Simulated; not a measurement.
Crystal: Cr.

```
Cr
1.0
    -1.48445    1.48445    1.48445
     1.48445   -1.48445    1.48445
     1.48445    1.48445   -1.48445
Cr
1
Direct
  0.00000 0.00000 0.00000
```

Program: an electronic-structure code. Alike in all runs: spin collinear, ferromagnetic start; cell as given; k mesh 12 × 12 × 12.

Task: Order these runs on this cell by their pressure, lowest first.
A. level revPBE+D3(BJ)+U; potentials or basis PseudoDojo standard (PBE files); U Cr d U = 3 eV; cutoff (eV) 1279; smearing methfessel-paxton 0.1 eV; hubbard projectors ortho-atomic; points for each segment of the path 14
B. level r2SCAN+D4+U; potentials or basis built-in PAW; U Cr d U = 4 eV; cutoff (eV) 500; smearing methfessel-paxton 0.05 eV; hubbard projectors all-electron-ortho-atomic
C. level r2SCAN+D3(BJ)-ATM+U; potentials or basis PseudoDojo standard (LDA files); U Cr d U = 4.5 eV; cutoff (eV) 1279; smearing tetrahedron; hubbard projectors all-electron-atomic

Result: A (53.2 GPa), B (80.0 GPa), C (93.0 GPa).

Caveats: the magnetic or orbital state may not be the lowest; the pressure on the cell as given is tens of GPa; pairwise dispersion overbinds metals, which lowers pressure and volume; the U is typed as a test and isn't derived for this compound; the potentials were made for another functional, which shifts forces and pressure (some runs); the PAW data sets come from PBE, with cores solved anew for the run's functional, which leaves a small shift of forces and pressure (some runs); the meta-GGA runs on potentials made for a GGA (some runs).

Run times: 3 timed runs behind this took 5.7 to 12 s of wall time each, on one thread of AMD EPYC 7B13 (Zen 3). For example: r2SCAN+D4+U single point, 5.7 s; revPBE+D3(BJ)+U band structure, 8.7 s. Launch command: `dft run input.yaml --threads 1 --pin off --max-ram 2560MiB --backend cpu --events-out ev --progress --plain --runs-dir out`. The times give a sense of scale, and aren't a controlled comparison. The hosts were shared, and the program was a development build.
